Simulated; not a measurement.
# LaS (Fm-3m): further runs, part 2 of 3

Earlier steps stand in the parts before.

## Step 3: Relaxation of cell and atoms, r2SCAN, target pressure 2 GPa, at which the enthalpy is minimised

The input, input.yaml:

```yaml
crystal:
  lattice:
    - [0.0, 2.927, 2.927]
    - [2.927, 0.0, 2.927]
    - [2.927, 2.927, 0.0]
  atoms:
    - { symbol: La, position: [0.0, 0.0, 0.0] }
    - { symbol: S, position: [0.5, 0.5, 0.5] }
hamiltonian:
  xc: r2scan
  pseudopotentials: { kind: paw }
kpoints:
  mp_grid: { grid: [8, 8, 8] }
scf:
  occupations: { method: fermi_dirac, width: 0.05 }
output:
  forces: true
  stress: true
  eigenvalues: true
relax:
  f_tol: 0.01
  max_steps: 40
  cell: { stress_tol: 0.05, p_target: 2.0 }
```

Potentials or basis: built-in PAW.

The run is started by

```console
dft run input.yaml --threads 2 --pin off --max-ram 5632MiB --backend cpu --events-out ev --progress --plain --runs-dir out
```

Output:

```text
Warning: RAYON_NUM_THREADS=2 ignored (pool sized by the plan → 2); use --threads N
Engine: dft, aarch64-unknown-linux-gnu
Pseudopotentials: kind: paw
Pseudopotential: La, paw, valence charge 11, recommended cutoff 500 eV (meta_gga), La.paw
Pseudopotential: S, paw, valence charge 6, recommended cutoff 500 eV (meta_gga), S.paw
Functional definition: r2SCAN
  parameter k0 = 0.174
  parameter k1 = 0.065
  parameter a1 = 4.9479
  exchange = r2scan_x(k0 = k0, k1 = k1, a1 = a1)
  correlation = r2scan_c
Crystal: 2 atoms, lattice volume = 50.153 Å³
Basis set: ecut = 500 eV, 1243 PW (Γ), exchange–correlation on 128×128×128 points (64 copies of the dense FFT grid, shifted against one another)
Bands: 13, of which v1, the nominal top of the filled ones, is band 9 counted from 1 (8 counted from 0)
Symmetry: 48 space group operations
Space group: Fm-3m (ITA 225), of the structure as read, at distance tolerance 3.7e-5 Å
k-points: 29 of 512
Non-local potential: La, projectors of the file, l = 0: 3, l = 1: 2, l = 2: 2, l = 3: 3
Non-local potential: S, projectors of the file, l = 0: 2, l = 1: 2, l = 2: 2
PAW form: soft (Blöchl's): semilocal exchange-correlation on the pseudo side does not see the compensation charge
PAW frozen core: La, regenerated for the run's functional (the file was generated under x = pbe(κ = 0.804, μ = 0.2195149727645171), c = pbe(β = 0.06672455060314922))
PAW frozen core: S, regenerated for the run's functional (the file was generated under x = pbe(κ = 0.804, μ = 0.2195149727645171), c = pbe(β = 0.06672455060314922))
PAW one-centre angular grid: La, 974 points (default); XC on 160 Gauss nodes
PAW one-centre angular grid: S, 302 points (default); XC on 160 Gauss nodes
Initial density: superposition of atomic densities (neutral atoms: chi_scale 0, normalization atom), corrected by the library's trained network
Initial wavefunctions: pseudopotential atomic-orbital guess
Functional: x = r2scan, c = r2scan; τ floored in thin density (d = 2e-4 eV/Å³)
SCF iter   1: F=—  HF=-7175.310148 eV  |F-HF|=—  |Δ(HF+E_count)|=         —  Δρ=8.63e-3  dr2=4.66e-2  dr2_τ=9.77e-3  ethr=1.77e-3  ⟨swp⟩=4.8  Hψ=1953  notcnv=0
preconditioner: auto → none  [insulator: Δε(μ)=0.233 eV  Ē_g=12.809 eV  σ=0.050 eV  W_gap=0.65  n_scr=14 (ndim 8)  ℏωp=20.3 eV  f_vac=0.000  D(μ)=1.24/eV (n_scr^D=8)  ε∞_Penn≈3.5]
SCF iter   2: F=—  HF=-7175.361265 eV  |F-HF|=—  |Δ(HF+E_count)|=   5.11e-2  Δρ=2.66e-3  dr2=2.59e-3  dr2_τ=8.00e-4  ethr=2.74e-4  ⟨swp⟩=3.0  Hψ=1089  notcnv=0  defer=1
SCF iter   3: F=—  HF=-7175.361116 eV  |F-HF|=—  |Δ(HF+E_count)|=   1.49e-4  Δρ=1.38e-3  dr2=5.46e-4  dr2_τ=3.26e-5  ethr=1.52e-5  ⟨swp⟩=2.0  Hψ=643  notcnv=0  defer=1
SCF iter   4: F=—  HF=-7175.361284 eV  |F-HF|=—  |Δ(HF+E_count)|=   1.68e-4  Δρ=5.35e-4  dr2=1.02e-4  dr2_τ=8.11e-6  ethr=3.21e-6  ⟨swp⟩=2.0  Hψ=537  notcnv=0  defer=1
SCF iter   5: F=—  HF=-7175.361281 eV  |F-HF|=—  |Δ(HF+E_count)|=   3.01e-6  Δρ=9.18e-5  dr2=4.98e-6  dr2_τ=1.25e-7  ethr=5.98e-7  ⟨swp⟩=2.2  Hψ=555  notcnv=0  defer=1
SCF iter   6: F=—  HF=-7175.361282 eV  |F-HF|=—  |Δ(HF+E_count)|=   8.02e-7  Δρ=1.50e-5  dr2=1.12e-7  dr2_τ=5.68e-9  ethr=2.93e-8  ⟨swp⟩=2.0  Hψ=523  notcnv=0  defer=1
SCF iter   7: F=-7175.361282 eV  HF=-7175.361282 eV  |F-HF|=3.73e-9  |Δ(HF+E_count)|=   3.19e-8  Δρ=3.84e-6  dr2=9.68e-9  dr2_τ=2.83e-10  ethr=5.88e-10  ⟨swp⟩=5.6  Hψ=1869  notcnv=0
SCF 1 converged in 7 iterations: F = -7175.361282 eV  dr2 = 9.68e-9
relax step   1: F+E_penalty+E_count = -7175.36128165 eV  Δ(F+E_penalty+E_count) = +0.000e0 eV  max|allowed force component| = 3.270e-30 eV/Å  Δτ_max = 0.0000 Å  P = +1.599 GPa  Ω = 50.153 Å³  (7 SCF iters, dr2 threshold 1.00e-7 eV, accepted)
Crystal: 2 atoms, lattice volume = 49.611 Å³
Initial density: handed on by an earlier stage of this run
Initial wavefunctions: those handed on with the density
iter 1 solved again at ethr=2.85e-7 eV; its pass at ethr=3.10e-3 eV (dr2=4.85e-5 eV) is discarded
SCF iter   1: F=—  HF=-7175.352482 eV  |F-HF|=—  |Δ(HF+E_count)|=         —  Δρ=3.12e-4  dr2=3.99e-5  dr2_τ=3.03e-4  ethr=2.85e-7  ⟨swp⟩=2.3  Hψ=3411  notcnv=0
preconditioner: auto → none  [insulator: Δε(μ)=0.222 eV  Ē_g=12.596 eV  σ=0.050 eV  W_gap=0.64  n_scr=14 (ndim 8)  ℏωp=20.4 eV  f_vac=0.000  D(μ)=1.26/eV (n_scr^D=8)  ε∞_Penn≈3.6]
[... 16 lines left out ...]
SCF 3 converged in 7 iterations: F = -7175.358905 eV  dr2 = 1.55e-11
relax step   3: F+E_penalty+E_count = -7175.35890507 eV  Δ(F+E_penalty+E_count) = +2.377e-3 eV  max|allowed force component| = 2.077e-29 eV/Å  Δτ_max = 0.0000 Å  P = +1.996 GPa  Ω = 49.937 Å³  energy of the carried Pulay correction = +4.377e-5 eV  (7 SCF iters, accepted)
Initial wavefunctions: pseudopotential atomic-orbital guess (no wavefunctions were taken with the density)
iter 1 solved again at ethr=8.92e-8 eV; its pass at ethr=3.10e-3 eV (dr2=1.52e-5 eV) is discarded
SCF iter   1: F=—  HF=-7175.358869 eV  |F-HF|=—  |Δ(HF+E_count)|=         —  Δρ=4.30e-6  dr2=8.90e-10  dr2_τ=4.13e-9  ethr=8.92e-8  ⟨swp⟩=3.0  Hψ=3217  notcnv=0
eigensolver tolerance schedule: the retry pair's looser diagonalisation over-reported the residual by 17041.90 of it (diagonalisation noise at 0.96 of the residual, at the tolerance the schedule requests for it); recorded, not acted on — ethr = c·dr2/N_el stays at c = 1.0e-1
preconditioner: auto → none  [insulator: Δε(μ)=0.220 eV  Ē_g=12.576 eV  σ=0.050 eV  W_gap=0.64  n_scr=14 (ndim 8)  ℏωp=20.4 eV  f_vac=0.000  D(μ)=1.27/eV (n_scr^D=8)  ε∞_Penn≈3.6]
SCF iter   2: F=—  HF=-7175.358868 eV  |F-HF|=—  |Δ(HF+E_count)|=   2.89e-7  Δρ=2.08e-6  dr2=2.02e-10  dr2_τ=3.71e-10  ethr=5.24e-12  ⟨swp⟩=3.1  Hψ=766  notcnv=0
SCF iter   3: F=-7175.358868 eV  HF=-7175.358868 eV  |F-HF|=1.91e-11  |Δ(HF+E_count)|=   1.47e-9  Δρ=2.30e-7  dr2=5.44e-12  dr2_τ=6.01e-12  ethr=1.00e-12  ⟨swp⟩=5.2  Hψ=1968  notcnv=0
SCF 4 converged in 3 iterations: F = -7175.358868 eV  dr2 = 5.44e-12
relax step   4: F+E_penalty+E_count = -7175.35886844 eV  Δ(F+E_penalty+E_count) = +3.663e-5 eV  max|allowed force component| = 9.335e-30 eV/Å  Δτ_max = 0.0000 Å  P = +1.995 GPa  Ω = 49.937 Å³  stress off target by 4.51e-3 GPa  SCF on the basis re-selected at this cell (its energy is not comparable with the rows above)  (3 SCF iters)
basis re-selected at this cell: Δ(F+E_penalty+E_count) = +3.663e-5 eV, ΔP = -0.000 GPa vs the last step (what re-selecting the basis moved, of the pressure what is left beyond the Pulay correction that the steps carried, after the strain that the cell walked since its last selection, with what the two solves' SCF thresholds leave and, on support functions, any second-order correction that the steps lacked; it is no measure of the basis error at this ecutwfc). This SCF's stress stands 4.51e-3 GPa from its target on what of the cell is left free (relax.cell.stress_tol is 5.00e-2 GPa) and its largest allowed force component is 9.33e-30 eV/Å (relax.f_tol is 1.00e-2 eV/Å): within both
SCF converged after 3 iterations
Free energy (F): -7175.358868 eV
Harris-Foulkes:  -7175.358868 eV  (|F-HF|=1.91e-11)
Internal energy: -7175.348604 eV  (E = F + TS)
E sigma→0 (E₀):  -7175.353736 eV
Entropy (-TS):   -0.010264 eV (-5.132 meV/atom)
Fermi energy:    12.024078 eV
--- Per-component energies (eV) ---
  E_band       = -28.170401
  E_kinetic    = 301.520022
  E_local      = -385.482160  (includes V_loc(G=0)·N_el)
  E_nonlocal   = 122.856561
  E_hartree    = 123.128303
  E_xc         = -225.736544
  E_vxc        = -256.996184  (∫ρ·V_xc dr)
  E_paw        = -6047.841756  (= ΣΔE_a)
  E_vpaw       = -68.698767  (= ΣTr[D̂ρ^β])
  E_aug_tail   = 0.000001  (compensation charges beyond the density's cutoff)
  E_vtau       = 12.373518  (kinetic-family band-sum trace: ∫τ·v_τ [+ j·A + Jᵃ·Aᵃ] dr)
  E_ewald      = -1063.751776
  E_core_change = -0.041254  (= ΣΔE_core)
  E_smearing   = -0.010264  (= −TS)
  E_closure    = -0.000000  (closes the sum)
  Σ components = -7175.358868   (vs F -7175.358868, Δ=0.00e0)
--- Forces (eV/Å), atoms counted from 1 ---
  atom   1  La    -0.00000000     0.00000000     0.00000000
  atom   2  S      0.00000000     0.00000000    -0.00000000
  max |Σ_I F_I| component: 1.53e-29 eV/Å
--- Stress (GPa, compression-positive) ---
        1.995494       0.000000      -0.000000
       -0.000000       1.995494       0.000000
       -0.000000       0.000000       1.995494
  P = ⅓ Tr σ = 1.9955 GPa (19.955 kbar)
--- Band table (eV; the first three rows and the last of 29) ---
  k-point 0: bands = ["-22.3386", "-5.4253", "-5.4253", "-5.4253", "-2.7603", "8.3378", "8.3378", "8.3378", "12.2012", "12.2012", "12.2012", "13.2251", "13.2251"]
  k-point 1: bands = ["-22.3265", "-5.6914", "-5.4333", "-5.4333", "-2.4554", "7.8531", "8.0294", "8.0294", "12.1588", "12.4344", "12.4344", "13.5857", "13.5857"]
  k-point 2: bands = ["-22.2970", "-6.1909", "-5.4523", "-5.4523", "-1.8551", "6.9178", "7.4444", "7.4444", "12.3306", "13.0147", "13.0147", "13.9590", "13.9590"]
  k-point 28: bands = ["-22.2294", "-5.9639", "-5.9265", "-5.9265", "-2.0607", "6.8597", "7.8689", "7.8689", "12.5260", "12.5260", "13.9983", "13.9983", "14.0465"]
--- Relaxed structure (3 steps of the walk, 2 accepted, 1 SCFs on fresh bases) ---
  F+E_penalty+E_count = -7175.35886844 eV   max|allowed force component| = 9.335e-30 eV/Å   (the final SCF, on the basis selected at the relaxed cell)
  cell:  # Å, volume = 49.9373 Å³
    - [-2.0381488131582358e-34, 2.922795179831519, 2.922795179831519]
    - [2.922795179831519, 6.114446439474708e-34, 2.922795179831519]
    - [2.922795179831519, 2.922795179831519, -1.0190744065791179e-34]
  atoms:
    - { symbol: La, position: [8.103825036043117e-48, -4.051912518021558e-48, -9.66225292758987e-48] }
    - { symbol: S, position: [0.49999999999999994, 0.49999999999999994, 0.49999999999999994] }
```

It took 8.5 s on 2 threads of Arm Neoverse V2, shared host; peak memory 0.48 GiB.

Results:

```yaml
Free_energy: -7175.3589 eV
Relaxed_volume: 24.97 Å³/atom
Relaxed_cell: a = 4.133 Å, b = 4.133 Å, c = 4.133 Å, α = 60.00°, β = 60.00°, γ = 60.00°
Space_group_after_relaxing_to_0.05_Å: Fm-3m (No. 225)
Energy_change_on_relaxing_the_enthalpy_is_what_falls: +1.2 meV/atom
Ionic_steps: 3
Pressure_after_relaxing: 2.0 GPa
Band_gap_on_the_k_mesh: none (metal or under the smearing width)
```

Step by step:
```tsv
step	energy change (eV)	largest force (eV/Å)	volume (Å³)
1	0.0000	0.0000	50.15
2	0.0024	0.0000	49.94
3	0.0024	0.0000	49.94
```

Final structure:
```
CELL_PARAMETERS angstrom
0.00000 2.92280 2.92280
2.92280 0.00000 2.92280
2.92280 2.92280 0.00000
ATOMIC_POSITIONS crystal
La 0.00000 0.00000 0.00000
S 0.50000 0.50000 0.50000
```

Levels at points of the mesh, in eV from the Fermi level:
| k point | band 5 | band 6 | band 7 | band 8 | band 9 | band 10 | band 11 | band 12 |
| --- | --- | --- | --- | --- | --- | --- | --- | --- |
| (0.00, 0.00, 0.00) | -14.78 | -3.69 | -3.69 | -3.69 | 0.18 | 0.18 | 0.18 | 1.20 |
| (0.00, 0.00, -0.50) | -13.17 | -6.17 | -5.20 | -5.20 | 1.27 | 1.69 | 1.69 | 2.07 |
| (0.00, -0.50, -0.50) | -14.70 | -4.08 | -3.73 | -3.73 | -1.94 | 1.90 | 1.91 | 2.04 |

Caveat: the magnetic or orbital state may not be the lowest; the plane-wave basis is chosen anew once the cell has moved, so the energies of steps on either side of that aren't comparable; the PAW data sets come from PBE, with cores solved anew for the run's functional, which leaves a small shift of forces and pressure. Spin-orbit coupling is left out, which matters for the levels of La.

(Continued in part 3 of 3.)
